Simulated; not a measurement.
# LiCuO2 (C2/m): one cell, many starting occupations (series 2), part 2 of 2

DFT+U has many self-consistent solutions. How far apart do the states of LiCuO2 (C2/m) lie when only the starting occupations change? Cell and atoms stay fixed.

DFT PBEsol+U (U = 5 eV, J = 0.7 eV on Cu d), plane waves, PAW.

## 4. Random orbitals: single harmonics, first filling

The input, input.yaml:

```yaml
crystal:
  lattice:
    - [2.85290778, -1.34857274, 0.0]
    - [2.85290778, 1.34857274, 0.0]
    - [-2.70862248, 0.0, 4.80049446]
  atoms:
    - { symbol: Cu, position: [0.0, 0.0, 0.0], spin: 2.0 }
    - { symbol: Li, position: [0.0, 0.0, 0.5] }
    - { symbol: O, position: [0.42472295, 0.42472295, 0.7478558] }
    - { symbol: O, position: [0.57527705, 0.57527705, 0.2521442] }
basis:
  ecutwfc: 420
  ecutrho_ratio: 4
kpoints:
  mp_grid: { grid: [8, 8, 4] }
hamiltonian:
  xc: pbesol
  hubbard:
    sites:
      - { site: 0, l: d, u: 5.0, j: 0.7, starting_ns: [{ spin: up, occupation_matrix: s0up }, { spin: down, occupation_matrix: s0down }] }
    occupation_matrices:
      s0up:
        matrix:
          - [0.97, 0.0, 0.0, 0.0, 0.0]
          - [0.0, 0.97, 0.0, 0.0, 0.0]
          - [0.0, 0.0, 0.97, 0.0, 0.0]
          - [0.0, 0.0, 0.0, 0.97, 0.0]
          - [0.0, 0.0, 0.0, 0.0, 0.97]
      s0down:
        matrix:
          - [0.97, 0.0, 0.0, 0.0, 0.0]
          - [0.0, 0.02, 0.0, 0.0, 0.0]
          - [0.0, 0.0, 0.02, 0.0, 0.0]
          - [0.0, 0.0, 0.0, 0.97, 0.0]
          - [0.0, 0.0, 0.0, 0.0, 0.97]
    ns_hold: { iters: 12 }
scf:
  occupations: { method: gaussian, width: 0.05 }
  lower_state_search: "off"
  max_iter: 150
output:
  forces: true
  stress: true
  eigenvalues: true
  populations: true
  hubbard: { sites: [{ site: 0, l: d }] }
magnetization:
  spin_polarized: true
```

The typed matrices put 0.97 on the chosen orbitals and 0.02 on the others, and are held for 12 cycles.

Started as:

```
dft run input.yaml --threads 2 --pin off --max-ram 3072MiB --backend cpu --events-out ev --progress --plain --runs-dir out
```

What it wrote, shortened:

```text
Warning: RAYON_NUM_THREADS=2 ignored (pool sized by the plan → 2); use --threads N
Cu: projections on atomic orbitals take those of the free atom [Ne] 3s2 3p6 3d10 4s1, of charge +0.00 (hamiltonian.pseudopotentials.projection_atoms); the dataset's partial waves leave at most 2.0e-6 of an orbital's norm unspanned inside its sphere
Li: projections on atomic orbitals take those of the free atom 1s2 2s1, of charge +0.00 (hamiltonian.pseudopotentials.projection_atoms); the dataset's partial waves leave at most 8.9e-11 of an orbital's norm unspanned inside its sphere
O: projections on atomic orbitals take those of the free atom [He] 2s2 2p4, of charge +0.00 (hamiltonian.pseudopotentials.projection_atoms); the dataset's partial waves leave at most 1.9e-8 of an orbital's norm unspanned inside its sphere
[...]
Pseudopotentials: kind: paw
Pseudopotential: Cu, paw, valence charge 19, recommended cutoff 420 eV (normal), Cu.paw
Pseudopotential: Li, paw, valence charge 3, recommended cutoff 420 eV (normal), Li.paw
[...]
WARN: the starting moments were not kept: the SCF closed with an absolute magnetisation of 2.6e-6 μB, where they sum to 2 μB in size (1 site). That is at most 0.1 of that sum. Measured as dr2_m measures the in/out step, that magnetisation stands 5.3e-12 eV from none, at or under the [...]
  P = ⅓ Tr σ = 1.4649 GPa (14.649 kbar)
--- Band table (eV; the first three rows and the last of 156) ---
[... band rows left out ...]
[...]
Occupation matrices written to <dir>
--- Löwdin populations: 4 sites ---
  site symbol       q [e]    m [muB]
     0     Cu     17.8275    -0.0000
     1     Li      2.2888     0.0000
     2      O      6.8438     0.0000
     3      O      6.8438     0.0000
  spilling = 0.005769 (of n_electrons = 34.000000)
--- Occupation matrices: 1 shell (run DFT+U table (all-electron-ortho-atomic); ε = 1.04e-3) ---
  Cu0 d_3D: site group C2h (2/m)
  Cu0 d_3D up     Tr n = 4.6318  λ = 0.662 0.978 0.997 0.997 0.998  [yz 0.95 Bg(1.00) | x2-y2 0.78 Ag(1.00) | 3× xy 0.32 Ag(0.67)]
  Cu0 d_3D dn     Tr n = 4.6318  λ = 0.662 0.978 0.997 0.997 0.998  [yz 0.95 Bg(1.00) | x2-y2 0.78 Ag(1.00) | 3× xy 0.32 Ag(0.67)]
  specified occupation → Cu0 d_3D up: matrix, ‖Δ‖_F = 0.3113, Tr Δ = +0.2182, displaced = 0.1986, d_λ = 0.3113; orbital distance = 0.0000
  specified occupation → Cu0 d_3D dn: matrix, ‖Δ‖_F = 1.1813, Tr Δ = -1.6818, displaced = 0.8409, d_λ = 1.1542; orbital distance = 1.3794
  Tr n, λ and their labels are of the run-group-symmetrised matrices; stabiliser: 8 of 8 elements of G0×{1,Θ} (closed), max defect 1.9e-6 at τ = 2.2e-4
```

Run time: 24 s. Hardware: 2 threads of Arm Neoverse N1, shared host; peak memory 0.43 GiB.

It ends with a gap on the mesh of 0.56 eV, pressure 1.5 GPa, no moment over 0.05 μB in any sphere, largest force component 0.22 eV/Å, 4 symmetry operations imposed. The program reports that the typed filling wasn't kept.

How the shells are filled (orbitals counted by the eigenvalues of the occupation matrices):

```csv
shell,channel,electrons,over 0.8,0.2 to 0.8,under 0.2
Cu 3d (atom 1),up,4.63,4,1,0
Cu 3d (atom 1),down,4.63,4,1,0
```

## 5. Random orbitals: fully mixed, one electron more

input.yaml: that of step 4 with these lines changed.

```diff
@@ -6,3 +6,3 @@
   atoms:
-    - { symbol: Cu, position: [0.0, 0.0, 0.0], spin: 2.0 }
+    - { symbol: Cu, position: [0.0, 0.0, 0.0], spin: 1.0 }
     - { symbol: Li, position: [0.0, 0.0, 0.5] }
@@ -30,8 +30,8 @@
         matrix:
-          - [0.97, 0.0, 0.0, 0.0, 0.0]
-          - [0.0, 0.02, 0.0, 0.0, 0.0]
-          - [0.0, 0.0, 0.02, 0.0, 0.0]
-          - [0.0, 0.0, 0.0, 0.97, 0.0]
-          - [0.0, 0.0, 0.0, 0.0, 0.97]
-    ns_hold: { iters: 12 }
+          - [0.8105, -0.15172, -0.16728, -0.21397, -0.17117]
+          - [-0.15172, 0.82568, -0.15912, -0.20353, -0.16282]
+          - [-0.16728, -0.15912, 0.79456, -0.22441, -0.17952]
+          - [-0.21397, -0.20353, -0.22441, 0.68297, -0.22962]
+          - [-0.17117, -0.16282, -0.17952, -0.22962, 0.7863]
+    ns_hold: { iters: 5 }
 scf:
```

The typed matrices put 0.97 on the chosen orbitals and 0.02 on the others, and are held for 5 cycles.

Started as:

```
dft run input.yaml --threads 2 --pin off --max-ram 3072MiB --backend cpu --events-out ev --progress --plain --runs-dir out
```

What it wrote, shortened:

```text
Warning: crystal.symmetry: narrowed to the stabiliser of the occupation matrices — unitary ops 4 → 2; lowered by the specified shell (site 0, l: d); largest admitted image defect 4.4e-16, smallest excluded 4.6e-1 — at a splitting's scale: the group the occupation matrices' own texture admits
Warning: RAYON_NUM_THREADS=2 ignored (pool sized by the plan → 2); use --threads N
Cu: projections on atomic orbitals take those of the free atom [Ne] 3s2 3p6 3d10 4s1, of charge +0.00 (hamiltonian.pseudopotentials.projection_atoms); the dataset's partial waves leave at most 2.0e-6 of an orbital's norm unspanned inside its sphere
Li: projections on atomic orbitals take those of the free atom 1s2 2s1, of charge +0.00 (hamiltonian.pseudopotentials.projection_atoms); the dataset's partial waves leave at most 8.9e-11 of an orbital's norm unspanned inside its sphere
O: projections on atomic orbitals take those of the free atom [He] 2s2 2p4, of charge +0.00 (hamiltonian.pseudopotentials.projection_atoms); the dataset's partial waves leave at most 1.9e-8 of an orbital's norm unspanned inside its sphere
[...]
Pseudopotentials: kind: paw
[...]
WARN: the starting moments were not kept: the SCF closed with an absolute magnetisation of 1.7e-6 μB, where they sum to 1 μB in size (1 site). That is at most 0.1 of that sum. Measured as dr2_m measures the in/out step, that magnetisation stands 1.6e-12 eV from none, at or under the [...]
       -0.000001       2.568327       0.000000
       -0.554744      -0.000001       1.383404
  P = ⅓ Tr σ = 1.4651 GPa (14.651 kbar)
--- Band table (eV; the first three rows and the last of 264) ---
[... band rows left out ...]
[...]
Occupation matrices written to <dir>
--- Löwdin populations: 4 sites ---
  site symbol       q [e]    m [muB]
     0     Cu     17.8275     0.0000
     1     Li      2.2888     0.0000
     2      O      6.8438    -0.0000
     3      O      6.8438    -0.0000
  spilling = 0.005769 (of n_electrons = 34.000000)
--- Occupation matrices: 1 shell (run DFT+U table (all-electron-ortho-atomic); ε = 1.23e-4) ---
  Cu0 d_3D: site group C2h (2/m)
  Cu0 d_3D up     Tr n = 4.6318  λ = 0.662 0.978 0.997 0.997 0.998  [yz 0.95 Bg(1.00) | x2-y2 0.78 Ag(1.00) | z2 0.87 Ag(1.00) | xy 0.95 Bg(1.00) | xz 0.90 Ag(1.00)]
  Cu0 d_3D dn     Tr n = 4.6318  λ = 0.662 0.978 0.997 0.997 0.998  [yz 0.95 Bg(1.00) | x2-y2 0.78 Ag(1.00) | z2 0.87 Ag(1.00) | xy 0.95 Bg(1.00) | xz 0.90 Ag(1.00)]
  specified occupation → Cu0 d_3D up: matrix, ‖Δ‖_F = 0.3113, Tr Δ = +0.2182, displaced = 0.1986, d_λ = 0.3113; orbital distance = 0.0000
  specified occupation → Cu0 d_3D dn: matrix, ‖Δ‖_F = 0.9389, Tr Δ = -0.7318, displaced = 0.6047, d_λ = 0.6441; orbital distance = 1.2134
  Tr n, λ and their labels are of the run-group-symmetrised matrices; stabiliser: 8 of 8 elements of G0×{1,Θ} (closed), max defect 2.1e-6 at τ = 2.6e-5
```

It took 36 s on 2 threads of Arm Neoverse N1, shared host; peak memory 0.48 GiB.

Result: a gap on the mesh of 0.56 eV, pressure 1.5 GPa, no moment over 0.05 μB in any sphere, largest force component 0.22 eV/Å, 2 symmetry operations imposed. The program reports that the typed filling wasn't kept.

The shells' filling, with natural orbitals sorted by occupation:

```
         shell  channel  electrons  over 0.8  0.2 to 0.8  under 0.2
Cu 3d (atom 1)       up       4.63         4           1          0
Cu 3d (atom 1)     down       4.63         4           1          0
```

## 6. Random orbitals: drawn by pairs, first filling

input.yaml: that of step 5 with these lines changed.

```diff
@@ -6,3 +6,3 @@
   atoms:
-    - { symbol: Cu, position: [0.0, 0.0, 0.0], spin: 1.0 }
+    - { symbol: Cu, position: [0.0, 0.0, 0.0], spin: 2.0 }
     - { symbol: Li, position: [0.0, 0.0, 0.5] }
@@ -30,8 +30,8 @@
         matrix:
-          - [0.8105, -0.15172, -0.16728, -0.21397, -0.17117]
-          - [-0.15172, 0.82568, -0.15912, -0.20353, -0.16282]
-          - [-0.16728, -0.15912, 0.79456, -0.22441, -0.17952]
-          - [-0.21397, -0.20353, -0.22441, 0.68297, -0.22962]
-          - [-0.17117, -0.16282, -0.17952, -0.22962, 0.7863]
-    ns_hold: { iters: 5 }
+          - [0.25587, 0.0, 0.0, -0.41042, 0.0]
+          - [0.0, 0.97, 0.0, 0.0, 0.0]
+          - [0.0, 0.0, 0.73413, 0.0, -0.41042]
+          - [-0.41042, 0.0, 0.0, 0.73413, 0.0]
+          - [0.0, 0.0, -0.41042, 0.0, 0.25587]
+    ns_hold: until_converged
 scf:
```

The typed matrices put 0.97 on the chosen orbitals and 0.02 on the others, and are held until the SCF converges, then released.

Started as:

```
dft run input.yaml --threads 2 --pin off --max-ram 3072MiB --backend cpu --events-out ev --progress --plain --runs-dir out
```

What it wrote, shortened:

```text
Warning: RAYON_NUM_THREADS=2 ignored (pool sized by the plan → 2); use --threads N
Cu: projections on atomic orbitals take those of the free atom [Ne] 3s2 3p6 3d10 4s1, of charge +0.00 (hamiltonian.pseudopotentials.projection_atoms); the dataset's partial waves leave at most 2.0e-6 of an orbital's norm unspanned inside its sphere
Li: projections on atomic orbitals take those of the free atom 1s2 2s1, of charge +0.00 (hamiltonian.pseudopotentials.projection_atoms); the dataset's partial waves leave at most 8.9e-11 of an orbital's norm unspanned inside its sphere
O: projections on atomic orbitals take those of the free atom [He] 2s2 2p4, of charge +0.00 (hamiltonian.pseudopotentials.projection_atoms); the dataset's partial waves leave at most 1.9e-8 of an orbital's norm unspanned inside its sphere
[...]
Pseudopotentials: kind: paw
Pseudopotential: Cu, paw, valence charge 19, recommended cutoff 420 eV (normal), Cu.paw
Pseudopotential: Li, paw, valence charge 3, recommended cutoff 420 eV (normal), Li.paw
[...]
WARN: the starting moments were not kept: the SCF closed with an absolute magnetisation of 8.9e-6 μB, where they sum to 2 μB in size (1 site). That is at most 0.1 of that sum. Measured as dr2_m measures the in/out step, that magnetisation stands 5.0e-11 eV from none, at or under the [...]
  P = ⅓ Tr σ = 1.4650 GPa (14.650 kbar)
--- Band table (eV; the first three rows and the last of 156) ---
[... band rows left out ...]
[...]
Occupation matrices written to <dir>
--- Löwdin populations: 4 sites ---
  site symbol       q [e]    m [muB]
     0     Cu     17.8275    -0.0000
     1     Li      2.2888    -0.0000
     2      O      6.8438     0.0000
     3      O      6.8438     0.0000
  spilling = 0.005769 (of n_electrons = 34.000000)
--- Occupation matrices: 1 shell (run DFT+U table (all-electron-ortho-atomic); ε = 9.20e-4) ---
  Cu0 d_3D: site group C2h (2/m)
  Cu0 d_3D up     Tr n = 4.6318  λ = 0.662 0.978 0.997 0.997 0.998  [yz 0.95 Bg(1.00) | x2-y2 0.78 Ag(1.00) | 3× xy 0.32 Ag(0.67)]
  Cu0 d_3D dn     Tr n = 4.6318  λ = 0.662 0.978 0.997 0.997 0.998  [yz 0.95 Bg(1.00) | x2-y2 0.78 Ag(1.00) | 3× xy 0.32 Ag(0.67)]
  specified occupation → Cu0 d_3D up: matrix, ‖Δ‖_F = 0.3113, Tr Δ = +0.2182, displaced = 0.1986, d_λ = 0.3113; orbital distance = 0.0000
  specified occupation → Cu0 d_3D dn: matrix, ‖Δ‖_F = 1.3102, Tr Δ = -1.6818, displaced = 1.0249, d_λ = 1.1542; orbital distance = 1.7500
  Tr n, λ and their labels are of the run-group-symmetrised matrices; stabiliser: 8 of 8 elements of G0×{1,Θ} (closed), max defect 9.8e-6 at τ = 2.0e-4
```

It took 31 s on 2 threads of Arm Neoverse N1, shared host; peak memory 0.43 GiB.

Result: a gap on the mesh of 0.56 eV, pressure 1.5 GPa, no moment over 0.05 μB in any sphere, largest force component 0.22 eV/Å, 4 symmetry operations imposed. The program reports that the typed filling wasn't kept.

The shells' filling, with natural orbitals sorted by occupation:

```
         shell  channel  electrons  over 0.8  0.2 to 0.8  under 0.2
Cu 3d (atom 1)       up       4.63         4           1          0
Cu 3d (atom 1)     down       4.63         4           1          0
```

## 7. The states in order of energy

This closing draws on all 2 parts.

Energies count from the lowest free state and have the smearing extrapolated to zero.

| start | energy (meV/atom) | gap (eV) | pressure (GPa) | largest moment (μB) | SCF cycles | time |
| --- | --- | --- | --- | --- | --- | --- |
| random orbitals: fully mixed, one electron more | 0.0 | 0.56 | 1.5 | 0.00 | 27 | 36 s |
| random orbitals: fully mixed, first filling | 0.0 | 0.56 | 1.5 | 0.00 | 30 | 39 s |
| natural orbitals of the symmetric run, filled by rank (earlier series) | 0.0 | 0.56 | 1.5 | 0.00 | 25 | 23 s |
| random orbitals: single harmonics, second filling | 0.0 | 0.56 | 1.5 | 0.00 | 27 | 23 s |
| random orbitals: drawn by pairs, first filling | 0.0 | 0.56 | 1.5 | 0.00 | 37 | 31 s |
| random orbitals: single harmonics, first filling | 0.0 | 0.56 | 1.5 | 0.00 | 29 | 24 s |

The 6 free runs end within about 1 meV/atom of each other. The lowest state found need not be the ground state, and the geometry wasn't relaxed for any of them.
